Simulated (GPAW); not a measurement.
A run of GPAW 26.7.0 is set up as follows.

Contents of run.py:

```python
from ase.filters import FrechetCellFilter
from ase.io import read, write
from ase.optimize import BFGS
from gpaw import GPAW, PW

atoms = read('TaRu.xyz')

calc = GPAW(mode=PW(600),
            xc='LDA',
            kpts={'size': (7, 7, 7), 'gamma': True},
            occupations={'name': 'fermi-dirac', 'width': 0.05},
            nbands=28,
            convergence={'density': 1e-05, 'energy': 1e-05},
            maxiter=150,
            txt='gpaw.txt')
atoms.calc = calc
opt = BFGS(FrechetCellFilter(atoms), trajectory='relax.traj', logfile='-')
done = opt.run(fmax=0.02, steps=60)
calc.write('gs.gpw')
write('result.traj', atoms)
print('Converged:', done)
print('Cell:', atoms.cell.cellpar().round(4))
print('Volume:', round(atoms.get_volume(), 4))
print(atoms.get_scaled_positions().round(5))
```

The input TaRu.xyz:

```xyz
2
Lattice="3.1870000000 0.0000000000 0.0000000000 0.0000000000 3.1870000000 0.0000000000 0.0000000000 0.0000000000 3.1870000000" Properties=species:S:1:pos:R:3 pbc="T T T"
Ta     1.5935000000      1.5935000000      1.5935000000
Ru     0.0000000000      0.0000000000      0.0000000000
```

Potentials or basis: the program's PAW data sets (release 1.2.1) made for this functional, pw.

The run is started by

```bash
$ OMP_NUM_THREADS=1 python run.py
```

(1) Predict the relaxed cell.

(2) What does it give for the band gap on the k mesh?

(3) What does it give for the space group after relaxing (to 0.05 Å)?

## Answers

(1) a = 3.114 Å, b = 3.114 Å, c = 3.114 Å, α = 90.00°, β = 90.00°, γ = 90.00°.

(2) none (metal or under the smearing width).

(3) Pm-3m (No. 221).

Caveat: the real-space grid changes only in steps as the cell moves.

Cost: the LDA cell relaxation behind this (2 atoms in its input) took 43 s on one thread of Arm Neoverse V1. The host was shared, so the time is rough.
